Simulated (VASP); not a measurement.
# CaMg2Bi2 (P-3m1) in VASP: notebook

Runs on CaMg2Bi2. Level: PBE. Tasks: single point.

All numbers are computed with VASP 6.6.1; they aren't measurements. Logs are shortened: lines on timing, memory, paths and dates and some standing lists are left out, and cuts for length are marked.

## Step 1: The structure

It takes space group P-3m1 (No. 164, trigonal). Conventional cell: a = 4.790 Å, b = 4.790 Å, c = 7.731 Å, α = 90.00°, β = 90.00°, γ = 120.00°. Ca (site symmetry -3m) has 6 Bi at 3.33 Å as nearest neighbours. Mg (site symmetry 3m) is surrounded by 4 Bi at 2.95 to 3.00 Å. Bi (site symmetry 3m) is surrounded by 4 Mg at 2.95 to 3.00 Å and 3 Ca at 3.33 Å.

## Step 2: Single point, PBE (the database's cell, atoms relaxed)

Contents of INCAR:

```
SYSTEM = CaMg2Bi2
  PREC = Accurate
  ENCUT = 520
  EDIFF = 1E-6
  ISMEAR = 0
  SIGMA = 0.02
  LREAL = .FALSE.
  LASPH = .TRUE.
  NELM = 100
  ALGO = Fast
  ISIF = 2
  LWAVE = .FALSE.
  LCHARG = .FALSE.
  GGA = PE
  NBANDS = 30
```

Contents of KPOINTS:

```
Automatic mesh
0
G
  9 9 6
  0 0 0
```

Contents of POSCAR:

```
CaMg2Bi2
1.0
    4.7300000000      0.0000000000      0.0000000000
   -2.3650000000      4.0963001599      0.0000000000
    0.0000000000      0.0000000000      7.6800000000
Ca Mg Bi
1 2 2
Direct
    0.0000000000      0.0000000000      0.0000000000
    0.3333333333      0.6666666667      0.6272660884
    0.6666666667      0.3333333333      0.3727339116
    0.3333333333      0.6666666667      0.2384234705
    0.6666666667      0.3333333333      0.7615765295
```

Potentials or basis: VASP PAW PBE potentials, release 64 (Ca_sv, Mg, Bi_d).

The run is started by

```console
> cat potpaw_PBE.64/Ca_sv/POTCAR potpaw_PBE.64/Mg/POTCAR potpaw_PBE.64/Bi_d/POTCAR > POTCAR
> mpirun -np 1 vasp_std > vasp.out
```

OUTCAR:

```text
SYSTEM = CaMg2Bi2
   PREC = Accurate
   ENCUT = 520
   EDIFF = 1E-6
   ISMEAR = 0
   LREAL = .FALSE.
   LASPH = .TRUE.
   NELM = 100
   ISIF = 2
   GGA = PE

 ion  position               nearest neighbor table
   1  0.000  0.000  0.000-   4 3.29   5 3.29   4 3.29   5 3.29   5 3.29   4 3.29
   2  0.333  0.667  0.627-   5 2.92   5 2.92   5 2.92   4 2.99   3 3.36   3 3.36   3 3.36
   3  0.667  0.333  0.373-   4 2.92   4 2.92   4 2.92   5 2.99   2 3.36   2 3.36   2 3.36
   4  0.333  0.667  0.238-   3 2.92   3 2.92   3 2.92   2 2.99   1 3.29   1 3.29   1 3.29
   5  0.667  0.333  0.762-   2 2.92   2 2.92   2 2.92   3 2.99   1 3.29   1 3.29   1 3.29

  LATTYP: Found a hexagonal cell.
 ALAT       =     4.7300000000
 C/A-ratio  =     1.6236786469

  Lattice vectors:

 A1 = (   4.7300000000,   0.0000000000,   0.0000000000)
 A2 = (  -2.3650000000,   4.0963001599,   0.0000000000)
 A3 = (   0.0000000000,   0.0000000000,   7.6800000000)

Analysis of symmetry for initial positions (statically):
=====================================================================
 Subroutine PRICEL returns:
 Original cell was already a primitive cell.

 Routine SETGRP: Setting up the symmetry group for a
 hexagonal supercell.

 Subroutine GETGRP returns: Found 12 space group operations
 (whereof 12 operations were pure point group operations)
 out of a pool of 24 trial point group operations.

The static configuration has the point symmetry D_3d.

Analysis of symmetry for dynamics (positions and initial velocities):
=====================================================================
 Subroutine PRICEL returns:
 Original cell was already a primitive cell.

 Routine SETGRP: Setting up the symmetry group for a
 hexagonal supercell.

 Subroutine GETGRP returns: Found 12 space group operations
 (whereof 12 operations were pure point group operations)
 out of a pool of 24 trial point group operations.

The dynamic configuration has the point symmetry D_3d.

 Subroutine INISYM returns: Found 12 space group operations
 (whereof 12 operations are pure point group operations),
 and found     1 'primitive' translations

----------------------------------------------------------------------------------------

                                     Primitive cell

  volume of cell :     148.8038

[... 93 lines left out ...]
   NELM   =    100;   NELMIN=  2; NELMDL= -5     # of ELM steps
   EDIFF  = 0.1E-05   stopping-criterion for ELM
   LREAL  =      F    real-space projection
   EDIFFG = 0.1E-04   stopping-criterion for IOM
   NSW    =      0    number of steps for IOM
   IBRION =     -1    ionic relax: 0-MD 1-quasi-New 2-CG
   NFREE  =      0    steps in history (QN), initial steepest desc. (CG)
   ISIF   =      2    stress and relaxation
   ISYM   =      2    0-nonsym 1-usesym 2-fastsym
   POTIM  = 0.5000    time-step for ionic-motion
   TEBEG  =    0.0;   TEEND  =   0.0 temperature during run
   PSTRESS=    0.0 pullay stress
   NELECT =      44.0000    total number of electrons
   NUPDOWN=      -1.0000    fix difference up-down
   EMIN   =  10.00;   EMAX   =-10.00  energy-range for DOS
   EFERMI =   0.00;   METHOD = LEGACY
   ISMEAR =     0;   SIGMA  =   0.02  broadening in eV -4-tet -1-fermi 0-gaus
   EFERMI_NEDOS =   21; number of points for ismear=-14 and -15
   IALGO  =     68    algorithm
   IMIX   =      4    mixing-type and parameters
     AMIX     =   0.40;   BMIX     =  1.00
     AMIX_MAG =   1.60;   BMIX_MAG =  1.00
  volume/ion in A,a.u.               =      29.76       200.84
  Fermi-wavevector in a.u.,A,eV,Ry     =   1.090656  2.061040 16.184537  1.189530
  Thomas-Fermi vector in A             =   2.226885
   LORBIT       =      0    0 simple, 1 ext, 2 COOP (PROOUT), +10 PAW based schemes
   GGA     = PE    functional components
   LHFCALC =     F    Hartree Fock is set to
   AEXX    =    0.0000 exact exchange contribution
   IVDW    =     0    specifies the selected vdW correction
   LEPSILON=     F    determine dielectric tensor
   LRPA    =     F    only Hartree local field effects (RPA)
 non-spin polarized calculation
 RMM-DIIS sequential band-by-band and
 Gauss-broadening in eV      SIGMA  =   0.02
  energy-cutoff  :      520.00
  volume of cell :      148.80
 maximum number of plane-waves:      4036
   NGX = 17   NGY = 17   NGZ = 29

 number of electron      44.0000009 magnetization

 Free energy of the ion-electron system (eV)
  ---------------------------------------------------
  ext. energy  EPLUGINS =         0.00000000
  ---------------------------------------------------
  free energy    TOTEN  =       -15.47454632 eV

  energy without entropy =      -15.47454632  energy(sigma->0) =      -15.47454632

 E-fermi :   4.5095     XC(G=0):  -8.8574

 val. band max:        4.3218803298   @ k =   0.0000   0.0000   0.0000
 cond. band min:       4.9038656842   @ k =   0.0000   0.0000   0.0000
 fundamental gap:      0.5819853544
 Fermi energy:         4.5094629710

 k-point     1 :       0.0000    0.0000    0.0000
  band No.  band energies     occupation
      1     -37.2521      2.00000
      2     -18.2870      2.00000
      3     -18.2870      2.00000
      4     -18.2789      2.00000
      5     -17.6597      2.00000
      6     -17.6597      2.00000
[... 781 lines left out ...]
     29       7.9369      0.00000
     30       8.6039      0.00000

 [... further k-points ...]

------------------------ aborting loop because EDIFF is reached ----------------------------------------

  FORCE on cell =-STRESS in cart. coord.  units (eV):
  Direction    XX          YY          ZZ          XY          YZ          ZX
  --------------------------------------------------------------------------------------
  -------------------------------------------------------------------------------------
  Total        1.1739501      1.1739501      0.7783742      0.0000000     -0.0000000      0.0000000
  in kB       12.6399708     12.6399708      8.3807883      0.0000000     -0.0000000      0.0000000
  external PRESSURE =      11.2202433 kB  Pullay stress =       0.0000000 kB

 VOLUME and BASIS-vectors are now :
 -----------------------------------------------------------------------------
  energy-cutoff  :      520.00
  volume of cell :      148.80
      direct lattice vectors                 reciprocal lattice vectors
     4.730000000  0.000000000  0.000000000     0.211416490  0.122061368  0.000000000
    -2.365000000  4.096300160  0.000000000     0.000000000  0.244122735  0.000000000
     0.000000000  0.000000000  7.680000000     0.000000000  0.000000000  0.130208333

 POSITION                                       TOTAL-FORCE (eV/Angst)
 -----------------------------------------------------------------------------------
      0.00000      0.00000      0.00000         0.000000      0.000000      0.000000
     -0.00000      2.73087      4.81740         0.000000     -0.000000     -0.005361
      2.36500      1.36543      2.86260        -0.000000      0.000000      0.005361
     -0.00000      2.73087      1.83109        -0.000000     -0.000000      0.017176
      2.36500      1.36543      5.84891         0.000000      0.000000     -0.017176
 -----------------------------------------------------------------------------------
    total drift:                               -0.000000      0.000000      0.000000

  FREE ENERGIE OF THE ION-ELECTRON SYSTEM (eV)
  ---------------------------------------------------
  free  energy   TOTEN  =       -15.4745463210 eV

  energy  without entropy=      -15.4745463210  energy(sigma->0) =      -15.47454632
```

Run time: 9.9 min. Hardware: 1 thread of Intel Xeon Platinum 8259CL at 2.50GHz (Skylake/Cascade Lake), shared host; peak memory 0.45 GiB.

What came out:

```
Free energy            : -15.4745 eV
Pressure               : 1.1 GPa
Largest force          : 0.017 eV/Å
Band gap on the k mesh : 0.58 eV, direct
```

Forces in eV/Å, atoms in the order of the input:
```
Ca   0.000  0.000  0.000
Mg   0.000  0.000 -0.005
Mg   0.000  0.000  0.005
Bi   0.000  0.000  0.017
Bi   0.000  0.000 -0.017
```

Caveat: spin-orbit coupling is left out, which as a rule narrows the gap of such compounds by several tenths of an eV; an odd mesh through Γ misses points on the zone boundary, where band edges often lie.

## Step 3: Single point, PBE

Contents of INCAR:

```
ALGO = Fast
EDIFF = 1E-6
ENCUT = 520
GGA = PE
ISIF = 2
ISMEAR = 0
LASPH = True
LCHARG = True
LELF = True
LREAL = False
LVHAR = True
LWAVE = False
NBANDS = 30
NELM = 100
PREC = Accurate
SIGMA = 0.02
```

Contents of KPOINTS:

```
k-points
0
Gamma
  9 9 6
```

Contents of POSCAR:

```
CaMg2Bi2
1.0
    4.7900348947      0.0000000000      0.0000000000
   -2.3950174474      4.1482919038      0.0000000000
    0.0000000000      0.0000000000      7.7311223084
Ca Mg Bi
1 2 2
Direct
    0.0000000000      0.0000000000      0.0000000000
    0.3333333333      0.6666666667      0.6280055637
    0.6666666667      0.3333333333      0.3719944363
    0.3333333333      0.6666666667      0.2395207045
    0.6666666667      0.3333333333      0.7604792955
```

Potentials or basis: VASP PAW PBE potentials, release 64 (Ca_sv, Mg, Bi_d).

The run is started by

```console
> cat potpaw_PBE.64/Ca_sv/POTCAR potpaw_PBE.64/Mg/POTCAR potpaw_PBE.64/Bi_d/POTCAR > POTCAR
> mpirun -np 1 vasp_std > vasp.out
```

It took 7.9 min on 1 thread of Intel Xeon Platinum 8488C (Sapphire Rapids), shared host; peak memory 0.47 GiB.

It converged, with:

```
Free energy            : -15.4921 eV
Pressure               : -0.1 GPa
Largest force          : 0.015 eV/Å
Band gap on the k mesh : 0.42 eV, direct
```

Forces on the atoms (eV/Å):
```
Ca   0.000  0.000  0.000
Mg   0.000  0.000 -0.005
Mg   0.000  0.000  0.005
Bi   0.000  0.000  0.015
Bi   0.000  0.000 -0.015
```

Levels at points of the mesh, in eV from the valence-band top:
| k point | band 18 | band 19 | band 20 | band 21 | band 22 | band 23 | band 24 | band 25 | band 26 | band 27 |
| --- | --- | --- | --- | --- | --- | --- | --- | --- | --- | --- |
| (0.00, 0.00, 0.00) | -1.17 | -1.17 | -0.09 | -0.09 | 0.00 | 0.42 | 0.84 | 2.14 | 2.32 | 2.32 |
| (0.00, 0.00, 0.50) | -2.41 | -0.88 | -0.88 | -0.58 | -0.58 | 0.95 | 1.60 | 2.19 | 2.19 | 3.34 |

Caveat: spin-orbit coupling is left out, which as a rule narrows the gap of such compounds by several tenths of an eV; an odd mesh through Γ misses points on the zone boundary, where band edges often lie.
